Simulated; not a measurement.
# Li₅Sn₂, a database entry at a rescaled volume

```
Sn Li
1.0
     2.40063    4.15802    0.00000
    -2.40063    4.15802    0.00000
     0.00000   -2.77201    6.69544
Sn Li
2 5
Direct
  0.07270 0.07270 0.21810
  0.92730 0.92730 0.78190
  0.50000 0.50000 0.50000
  0.21000 0.21000 0.63000
  0.79000 0.79000 0.37000
  0.35200 0.35200 0.05600
  0.64800 0.64800 0.94400
```

Method: PBE, no spin polarisation; PAW, plane waves to 420 eV, 8×8×8 Γ-centred mesh, fermi-dirac occupations (width 0.1 eV), atoms fixed.

Problem. Describe some of the short contacts.

Solution. Sn–Li at 2.76 Å: least valence density 0.10 e/Å³ and ELF 0.03 there. Li–Li at 2.85 Å: least valence density 0.05 e/Å³ and ELF 0.06 there. Sn–Sn at 2.92 Å: least valence density 0.27 e/Å³ and ELF 0.47 there. Both are smooth PAW fields, read partly inside the augmentation spheres.

Problem. Which element gives electrons and which takes them?

Solution. Bader charges in e: Li +0.83, Sn -2.08. In the mean Li gives up most and Sn takes most.

Problem. Metal or insulator?

Solution. It is a metal, with about 1.3 states/eV a cell as the mean within 0.25 eV of the Fermi level, mostly Sn p (76 %).

Problem. Is the cell too large or too small?

Solution. The pressure is -1.3 GPa (compression positive), so with the atoms held at these fractions the cell would first shrink.

Origin: a database entry at a rescaled volume.

The run behind this (7 atoms in its input) needed 60 s of wall time on one thread (processor not recorded). The program was a development build.
